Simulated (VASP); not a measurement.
# AlCu3 (Fm-3m) in VASP: a series of runs

Runs on AlCu3. Level: PBE. Tasks: single point.

Everything below comes from runs of VASP 6.6.1. Logs are shortened: lines on timing, memory, paths and dates and some standing lists are left out, and cuts for length are marked.

**1. Starting point**

The structure is cubic, space group Fm-3m (No. 225). Conventional cell: a = 5.776 Å, b = 5.776 Å, c = 5.776 Å, α = 90.00°, β = 90.00°, γ = 90.00°. Cu (site symmetry -43m) is surrounded by 4 Al at 2.50 Å and 4 Cu at 2.50 Å. Cu (site symmetry m-3m) is surrounded by 8 Cu at 2.50 Å. Around Al (site symmetry m-3m) lie 8 Cu at 2.50 Å.

The cell comes from a database or a generator and needn't be the stable form of this composition.

**2. Single point, PBE**

Input file INCAR:

```
  PREC = Accurate
  ENCUT = 450
  EDIFF = 1E-6
  ISMEAR = 0
  SIGMA = 0.2
  LREAL = F
  LASPH = T
  NELM = 100
  ALGO = Normal
  ISIF = 2
  LWAVE = F
  LCHARG = F
  GGA = PE
  NBANDS = 26
  ADDGRID = F
```

Input file KPOINTS:

```
Automatic mesh
0
Gamma
  4 4 4
```

Input file POSCAR:

```
AlCu3
1.0
    0.0000000000      2.8880109880      2.8880109880
    2.8880109880      0.0000000000      2.8880109880
    2.8880109880      2.8880109880      0.0000000000
Cu Al
3 1
Direct
    0.7500000000      0.7500000000      0.7500000000
    0.2500000000      0.2500000000      0.2500000000
    0.5000000000      0.5000000000      0.5000000000
    0.0000000000      0.0000000000      0.0000000000
```

Potentials or basis: VASP PAW PBE potentials, release 64 (Cu, Al).

Command:

```
$ cat potpaw_PBE.64/Cu/POTCAR potpaw_PBE.64/Al/POTCAR > POTCAR
$ mpirun -np 1 vasp_std > vasp.out
```

OUTCAR:

```text
PREC = Accurate
   ENCUT = 450
   EDIFF = 1E-6
   ISMEAR = 0
   LREAL = F
   LASPH = T
   NELM = 100
   ISIF = 2
   GGA = PE

 Found      8 irreducible k-points:

 Following reciprocal coordinates:
            Coordinates               Weight
  0.000000  0.000000  0.000000      1.000000
  0.250000  0.000000  0.000000      8.000000
  0.500000  0.000000  0.000000      4.000000
  0.250000  0.250000  0.000000      6.000000
  0.500000  0.250000  0.000000     24.000000
 -0.250000  0.250000  0.000000     12.000000
   k-points           NKPTS =      8   k-points in BZ     NKDIM =      8   number of bands    NBANDS=     26
   number of dos      NEDOS =    301   number of ions     NIONS =      4
   total plane-waves  NPLWV =  21952
   dimension x,y,z NGX =    28 NGY =   28 NGZ =   28
   dimension x,y,z NGXF=    56 NGYF=   56 NGZF=   56
   ions per type =               3   1
   NGX,Y,Z   is equivalent  to a cutoff of  11.40, 11.40, 11.40 a.u.
   NGXF,Y,Z  is equivalent  to a cutoff of  22.79, 22.79, 22.79 a.u.
 SYSTEM =  unknown system
   PREC   = accura    normal or accurate (medium, high low for compatibility)
   ISTART =      0    job   : 0-new  1-cont  2-samecut
   ICHARG =      2    charge: 1-file 2-atom 10-const
   ISPIN  =      1    spin polarized calculation?
   LNONCOLLINEAR =      F non collinear calculations
   LSORBIT =      F    spin-orbit coupling
   LASPH  =      T    aspherical Exc in radial PAW
   ENCUT  =  450.0 eV  33.07 Ry    5.75 a.u.   7.06  7.06  7.06*2*pi/ulx,y,z
   NELM   =    100;   NELMIN=  2; NELMDL= -5     # of ELM steps
   EDIFF  = 0.1E-05   stopping-criterion for ELM
   LREAL  =      F    real-space projection
   EDIFFG = 0.1E-04   stopping-criterion for IOM
   NSW    =      0    number of steps for IOM
   IBRION =     -1    ionic relax: 0-MD 1-quasi-New 2-CG
   NFREE  =      0    steps in history (QN), initial steepest desc. (CG)
   ISIF   =      2    stress and relaxation
   ISYM   =      2    0-nonsym 1-usesym 2-fastsym
   POTIM  = 0.5000    time-step for ionic-motion
   TEBEG  =    0.0;   TEEND  =   0.0 temperature during run
   PSTRESS=    0.0 pullay stress
   NELECT =      36.0000    total number of electrons
   NUPDOWN=      -1.0000    fix difference up-down
   EMIN   =  10.00;   EMAX   =-10.00  energy-range for DOS
   EFERMI =   0.00;   METHOD = LEGACY
   ISMEAR =     0;   SIGMA  =   0.20  broadening in eV -4-tet -1-fermi 0-gaus
   EFERMI_NEDOS =   21; number of points for ismear=-14 and -15
   IALGO  =     38    algorithm
   IMIX   =      4    mixing-type and parameters
     AMIX     =   0.40;   BMIX     =  1.00
     AMIX_MAG =   1.60;   BMIX_MAG =  1.00
  volume/ion in A,a.u.               =      12.04        81.28
  Fermi-wavevector in a.u.,A,eV,Ry     =   1.485594  2.807366 30.027919  2.206990
  Thomas-Fermi vector in A             =   2.598986
   LORBIT       =      0    0 simple, 1 ext, 2 COOP (PROOUT), +10 PAW based schemes
   GGA     = PE    functional components
   LHFCALC =     F    Hartree Fock is set to
   AEXX    =    0.0000 exact exchange contribution
   IVDW    =     0    specifies the selected vdW correction
   LEPSILON=     F    determine dielectric tensor
   LRPA    =     F    only Hartree local field effects (RPA)
 non-spin polarized calculation
 Gauss-broadening in eV      SIGMA  =   0.20
  energy-cutoff  :      450.00
  volume of cell :       48.18
 maximum number of plane-waves:      1056
   NGX = 15   NGY = 15   NGZ = 15

 number of electron      35.9999964 magnetization

 Free energy of the ion-electron system (eV)
  ---------------------------------------------------
  ext. energy  EPLUGINS =         0.00000000
  ---------------------------------------------------
  free energy    TOTEN  =       -15.55353364 eV

  energy without entropy =      -15.51654793  energy(sigma->0) =      -15.53504078

 E-fermi :   8.5347     XC(G=0): -12.3244

 val. band max:        8.4562829894   @ k =   0.5000   0.2500   0.0000
 cond. band min:       9.0156638880   @ k =   0.2500   0.2500   0.0000
 fundamental gap:      0.5593808987
 Fermi energy:         8.5346561458

 k-point     1 :       0.0000    0.0000    0.0000
  band No.  band energies     occupation
      1      -1.9207      2.00000
      2       3.9855      2.00000
      3       3.9855      2.00000
      4       4.0708      2.00000
      5       4.0708      2.00000
      6       4.0708      2.00000
[... 18 lines left out ...]
     25      15.5523      0.00000
     26      15.5523      0.00000

 k-point     2 :       0.2500    0.0000    0.0000
  band No.  band energies     occupation
      1      -1.0664      2.00000
      2       3.6647      2.00000
      3       3.9751      2.00000
      4       3.9751      2.00000
      5       4.4104      2.00000
      6       4.4104      2.00000
[... 18 lines left out ...]
     25      15.8724      0.00000
     26      16.8070      0.00000

 k-point     3 :       0.5000    0.0000    0.0000
  band No.  band energies     occupation
      1       1.0629      2.00000
      2       1.5334      2.00000
      3       4.1161      2.00000
      4       4.1161      2.00000
      5       4.5702      2.00000
      6       4.6152      2.00000
[... 18 lines left out ...]
     25      19.1112      0.00000
     26      21.1003      0.00000

 k-point     4 :       0.2500    0.2500    0.0000
  band No.  band energies     occupation
      1      -0.7880      2.00000
      2       3.3411      2.00000
      3       4.2508      2.00000
      4       4.2916      2.00000
      5       4.3486      2.00000
      6       4.3712      2.00000
[... 18 lines left out ...]
     25      18.8597      0.00000
     26      18.8598      0.00000

 k-point     5 :       0.5000    0.2500    0.0000
  band No.  band energies     occupation
      1       0.9986      2.00000
      2       2.6035      2.00000
      3       3.6172      2.00000
      4       4.1217      2.00000
      5       4.4588      2.00000
      6       4.5715      2.00000
[... 18 lines left out ...]
     25      19.3197      0.00000
     26      20.6844      0.00000

 k-point     6 :      -0.2500    0.2500    0.0000
  band No.  band energies     occupation
      1       0.2685      2.00000
      2       3.1711      2.00000
      3       3.7449      2.00000
      4       4.1030      2.00000
      5       4.2138      2.00000
      6       4.6307      2.00000
[... 18 lines left out ...]
     25      18.4673      0.00000
     26      19.2763      0.00000

 [... further k-points ...]
[... 5 lines left out ...]
  --------------------------------------------------------------------------------------
  -------------------------------------------------------------------------------------
  Total        1.8661203      1.8661203      1.8661203     -0.0000000     -0.0000000      0.0000000
  in kB       62.0617040     62.0617040     62.0617040     -0.0000000     -0.0000000      0.0000000
  external PRESSURE =      62.0617040 kB  Pullay stress =       0.0000000 kB

 VOLUME and BASIS-vectors are now :
 -----------------------------------------------------------------------------
  energy-cutoff  :      450.00
  volume of cell :       48.18
      direct lattice vectors                 reciprocal lattice vectors
     0.000000000  2.888010988  2.888010988    -0.173129535  0.173129535  0.173129535
     2.888010988  0.000000000  2.888010988     0.173129535 -0.173129535  0.173129535
     2.888010988  2.888010988  0.000000000     0.173129535  0.173129535 -0.173129535

 POSITION                                       TOTAL-FORCE (eV/Angst)
 -----------------------------------------------------------------------------------
      4.33202      4.33202      4.33202         0.000000      0.000000      0.000000
      1.44401      1.44401      1.44401        -0.000000     -0.000000     -0.000000
      2.88801      2.88801      2.88801        -0.000000     -0.000000      0.000000
      0.00000      0.00000      0.00000        -0.000000     -0.000000      0.000000
 -----------------------------------------------------------------------------------
    total drift:                                0.000000      0.000000      0.000000

  FREE ENERGIE OF THE ION-ELECTRON SYSTEM (eV)
  ---------------------------------------------------
  free  energy   TOTEN  =       -15.5535336363 eV

  energy  without entropy=      -15.5165479324  energy(sigma->0) =      -15.53504078
```

Run time: 12 s. Hardware: 1 thread of Intel Xeon Platinum 8259CL at 2.50GHz (Skylake/Cascade Lake), shared host; peak memory 0.15 GiB.

The run converged, but some of its settings lie outside the range that counts as converged, so its numbers aren't taken as properties of the crystal.

What came out:

| Quantity | Value |
| --- | --- |
| Free energy | -15.5535 eV |
| Pressure | 6.2 GPa |
| Band gap on the k mesh | none (metal or under the smearing width) |

Caveat: the k mesh is coarse (spacing up to 0.47 Å⁻¹), so the values aren't converged.

**3. Single point, PBE**

INCAR is that of step 2.

KPOINTS is that of step 2.

Input file POSCAR:

```
AlCu3
1.0
    0.0000000000      2.8880109880      2.8880109880
    2.8880109880      0.0000000000      2.8880109880
    2.8880109880      2.8880109880      0.0000000000
Cu Al
3 1
Direct
    0.7356810000      0.7300070000      0.7614400000
    0.2731870000      0.2520390000      0.2306780000
    0.5098200000      0.5036970000      0.4975940000
   -0.0032560000      0.0106290000     -0.0174080000
```

Potentials or basis: VASP PAW PBE potentials, release 64 (Cu, Al).

Command:

```
$ cat potpaw_PBE.64/Cu/POTCAR potpaw_PBE.64/Al/POTCAR > POTCAR
$ mpirun -np 1 vasp_std > vasp.out
```

OUTCAR:

```text
PREC = Accurate
   ENCUT = 450
   EDIFF = 1E-6
   ISMEAR = 0
   LREAL = F
   LASPH = T
   NELM = 100
   ISIF = 2
   GGA = PE

 Found     36 irreducible k-points:

 Following reciprocal coordinates:
            Coordinates               Weight
  0.000000  0.000000  0.000000      1.000000
  0.250000  0.000000  0.000000      2.000000
  0.000000  0.250000  0.000000      2.000000
  0.000000  0.000000  0.250000      2.000000
  0.250000  0.250000  0.250000      2.000000
  0.500000  0.000000  0.000000      1.000000
   k-points           NKPTS =     36   k-points in BZ     NKDIM =     36   number of bands    NBANDS=     26
   number of dos      NEDOS =    301   number of ions     NIONS =      4
   total plane-waves  NPLWV =  21952
   dimension x,y,z NGX =    28 NGY =   28 NGZ =   28
   dimension x,y,z NGXF=    56 NGYF=   56 NGZF=   56
   ions per type =               3   1
   NGX,Y,Z   is equivalent  to a cutoff of  11.40, 11.40, 11.40 a.u.
   NGXF,Y,Z  is equivalent  to a cutoff of  22.79, 22.79, 22.79 a.u.
 SYSTEM =  unknown system
   PREC   = accura    normal or accurate (medium, high low for compatibility)
   ISTART =      0    job   : 0-new  1-cont  2-samecut
   ICHARG =      2    charge: 1-file 2-atom 10-const
   ISPIN  =      1    spin polarized calculation?
   LNONCOLLINEAR =      F non collinear calculations
   LSORBIT =      F    spin-orbit coupling
   LASPH  =      T    aspherical Exc in radial PAW
   ENCUT  =  450.0 eV  33.07 Ry    5.75 a.u.   7.06  7.06  7.06*2*pi/ulx,y,z
   NELM   =    100;   NELMIN=  2; NELMDL= -5     # of ELM steps
   EDIFF  = 0.1E-05   stopping-criterion for ELM
   LREAL  =      F    real-space projection
   EDIFFG = 0.1E-04   stopping-criterion for IOM
   NSW    =      0    number of steps for IOM
   IBRION =     -1    ionic relax: 0-MD 1-quasi-New 2-CG
   NFREE  =      0    steps in history (QN), initial steepest desc. (CG)
   ISIF   =      2    stress and relaxation
   ISYM   =      2    0-nonsym 1-usesym 2-fastsym
   POTIM  = 0.5000    time-step for ionic-motion
   TEBEG  =    0.0;   TEEND  =   0.0 temperature during run
   PSTRESS=    0.0 pullay stress
   NELECT =      36.0000    total number of electrons
   NUPDOWN=      -1.0000    fix difference up-down
   EMIN   =  10.00;   EMAX   =-10.00  energy-range for DOS
   EFERMI =   0.00;   METHOD = LEGACY
   ISMEAR =     0;   SIGMA  =   0.20  broadening in eV -4-tet -1-fermi 0-gaus
   EFERMI_NEDOS =   21; number of points for ismear=-14 and -15
   IALGO  =     38    algorithm
   IMIX   =      4    mixing-type and parameters
     AMIX     =   0.40;   BMIX     =  1.00
     AMIX_MAG =   1.60;   BMIX_MAG =  1.00
  volume/ion in A,a.u.               =      12.04        81.28
  Fermi-wavevector in a.u.,A,eV,Ry     =   1.485594  2.807366 30.027919  2.206990
  Thomas-Fermi vector in A             =   2.598986
   LORBIT       =      0    0 simple, 1 ext, 2 COOP (PROOUT), +10 PAW based schemes
   GGA     = PE    functional components
   LHFCALC =     F    Hartree Fock is set to
   AEXX    =    0.0000 exact exchange contribution
   IVDW    =     0    specifies the selected vdW correction
   LEPSILON=     F    determine dielectric tensor
   LRPA    =     F    only Hartree local field effects (RPA)
 non-spin polarized calculation
 Gauss-broadening in eV      SIGMA  =   0.20
  energy-cutoff  :      450.00
  volume of cell :       48.18
 maximum number of plane-waves:      1056
   NGX = 15   NGY = 15   NGZ = 15

 number of electron      36.0000004 magnetization

 Free energy of the ion-electron system (eV)
  ---------------------------------------------------
  ext. energy  EPLUGINS =         0.00000000
  ---------------------------------------------------
  free energy    TOTEN  =       -15.46618430 eV

  energy without entropy =      -15.43038225  energy(sigma->0) =      -15.44828327

 E-fermi :   8.5602     XC(G=0): -12.3193

 val. band max:        8.5338646074   @ k =   0.0000   0.5000   0.2500
 cond. band min:       8.9762934801   @ k =   0.0000   0.2500   0.2500
 fundamental gap:      0.4424288727
 Fermi energy:         8.5602318406

 k-point     1 :       0.0000    0.0000    0.0000
  band No.  band energies     occupation
      1      -1.9254      2.00000
      2       3.9166      2.00000
      3       3.9650      2.00000
      4       4.0388      2.00000
      5       4.0679      2.00000
      6       4.1048      2.00000
[... 18 lines left out ...]
     25      15.4290      0.00000
     26      15.6657      0.00000

 k-point     2 :       0.2500    0.0000    0.0000
  band No.  band energies     occupation
      1      -1.0708      2.00000
      2       3.6070      2.00000
      3       3.9507      2.00000
      4       3.9676      2.00000
      5       4.3637      2.00000
      6       4.4375      2.00000
[... 108 lines left out ...]
 k-point     6 :       0.5000    0.0000    0.0000
  band No.  band energies     occupation
      1       1.1370      2.00000
      2       1.4184      2.00000
      3       4.0738      2.00000
      4       4.0943      2.00000
      5       4.6339      2.00000
      6       4.6964      2.00000
[... 18 lines left out ...]
     25      19.4244      0.00000
     26      20.6205      0.00000

 [... further k-points ...]
[... 5 lines left out ...]
  --------------------------------------------------------------------------------------
  -------------------------------------------------------------------------------------
  Total        2.2021138      2.2006864      2.1418101      0.0673241     -0.0052810      0.0419094
  in kB       73.2358674     73.1883935     71.2303406      2.2390019     -0.1756306      1.3937849
  external PRESSURE =      72.5515338 kB  Pullay stress =       0.0000000 kB

 VOLUME and BASIS-vectors are now :
 -----------------------------------------------------------------------------
  energy-cutoff  :      450.00
  volume of cell :       48.18
      direct lattice vectors                 reciprocal lattice vectors
     0.000000000  2.888010988  2.888010988    -0.173129535  0.173129535  0.173129535
     2.888010988  0.000000000  2.888010988     0.173129535 -0.173129535  0.173129535
     2.888010988  2.888010988  0.000000000     0.173129535  0.173129535 -0.173129535

 POSITION                                       TOTAL-FORCE (eV/Angst)
 -----------------------------------------------------------------------------------
      4.30732      4.32370      4.23292         0.241048     -0.048895      0.855882
      1.39409      1.45517      1.51686         0.312273     -0.205121     -0.322986
      2.89174      2.90942      2.92705        -0.326871     -0.255129     -0.328488
      2.86843      5.71634      2.90930        -0.226449      0.509145     -0.204409
 -----------------------------------------------------------------------------------
    total drift:                               -0.001671     -0.001043      0.001403

  FREE ENERGIE OF THE ION-ELECTRON SYSTEM (eV)
  ---------------------------------------------------
  free  energy   TOTEN  =       -15.4661842957 eV

  energy  without entropy=      -15.4303822526  energy(sigma->0) =      -15.44828327
```

Run time: 36 s. Hardware: 1 thread of Intel Xeon Platinum 8259CL at 2.50GHz (Skylake/Cascade Lake), shared host; peak memory 0.16 GiB.

The run converged, but some of its settings lie outside the range that counts as converged, so its numbers aren't taken as properties of the crystal.

Results:

* Free energy: -15.4662 eV
* Pressure: 7.3 GPa
* Largest force: 0.891 eV/Å
* Band gap on the k mesh: none (metal or under the smearing width)

Caveat: the k mesh is coarse (spacing up to 0.47 Å⁻¹), so the values aren't converged.
